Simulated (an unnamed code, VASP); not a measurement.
# One calculation of TiSe2, two programs

File INCAR:

```
SYSTEM = TiSe2
  ALGO = Normal
  EDIFF = 1E-6
  EDIFFG = -0.005
  ENCUT = 580
  GGA = PE
  IBRION = 2
  ISIF = 3
  ISMEAR = -1
  LASPH = .TRUE.
  LCHARG = .FALSE.
  LREAL = .FALSE.
  LWAVE = .FALSE.
  NELM = 80
  NSW = 60
  PREC = Accurate
  SIGMA = 0.05
```

File KPOINTS:

```
k-points
0
G
  9 9 5
  0 0 0
```

POSCAR

```
TiSe2
1.0
    3.5360000000      0.0000000000      0.0000000000
   -1.7680000000      3.0622658278      0.0000000000
    0.0000000000      0.0000000000      6.0040000000
Se Ti
2 1
Direct
    0.6666666667      0.3333333333      0.7448000000
    0.3333333333      0.6666666667      0.2552000000
    0.0000000000      0.0000000000      0.0000000000
```

Contents of input.yaml:

```yaml
crystal:
  lattice:
    - [3.536, 0.0, 0.0]
    - [-1.768, 3.0622658278, 0.0]
    - [0.0, 0.0, 6.004]
  atoms:
    - { symbol: Se, position: [0.6666666667, 0.3333333333, 0.7448] }
    - { symbol: Se, position: [0.3333333333, 0.6666666667, 0.2552] }
    - { symbol: Ti, position: [0.0, 0.0, 0.0] }
hamiltonian:
  xc: pbe
  pseudopotentials: { kind: paw }
kpoints:
  mp_grid: { grid: [9, 9, 5] }
scf:
  occupations: { method: fermi_dirac, width: 0.05 }
output:
  forces: true
  stress: true
relax:
  f_tol: 0.01
  max_steps: 40
  cell: { stress_tol: 0.05 }
```

Alike in both runs: task relaxation of cell and atoms; functional PBE; k mesh 9 × 9 × 5; occupations fermi-dirac, width 0.05 eV; no spin polarisation.

|  | VASP | unnamed code |
| --- | --- | --- |
| version | VASP 6.6.1 | unnamed code |
| potentials or method | VASP PAW PBE potentials, release 64 (Se, Ti) | unnamed-code PAW |
| plane-wave cutoff (eV) | 580 | 420 |
| valence electrons in the cell | 16 | 44 |

VASP gave:

```
relaxed volume (Å³/atom)                                     : 24.15
relaxed cell length with the largest relative difference (Å) : 3.530
energy change over the relaxation (meV/atom)                 : -8
```

Q: Estimate the unnamed code's values.

A: Relaxed volume (Å³/atom): 24.40; relaxed cell length with the largest relative difference (Å): 3.542; energy change over the relaxation (meV/atom): -10.

The two sets of potentials don't hold the same shells in valence.

Caveats: this functional lacks dispersion, which binds the layers, so the pressure and a relaxed spacing across them are unreliable; the volume moved by +11 % from the deposited cell, more than functionals usually miss (VASP); the plane-wave basis is chosen anew once the cell has moved, so the energies of steps on either side of that aren't comparable (unnamed code); the volume moved by +13 % from the deposited cell, more than functionals usually miss (unnamed code). PBE usually gives volumes a little too large and moduli too small. Zero-point motion and thermal expansion aren't in these numbers.

How long it took:

- unnamed code: 117 s of wall time on 2 threads of an Intel Xeon at 2.5 GHz (Skylake/Cascade Lake), started by `dft run input.yaml --threads 2 --pin off --max-ram 5632MiB --backend cpu --events-out ev --progress --plain --runs-dir out`.

Each run was timed once on a host shared with other jobs, which can slow it. The unnamed code's time covers its whole relaxation, of 11 steps. The unnamed code was a development build.
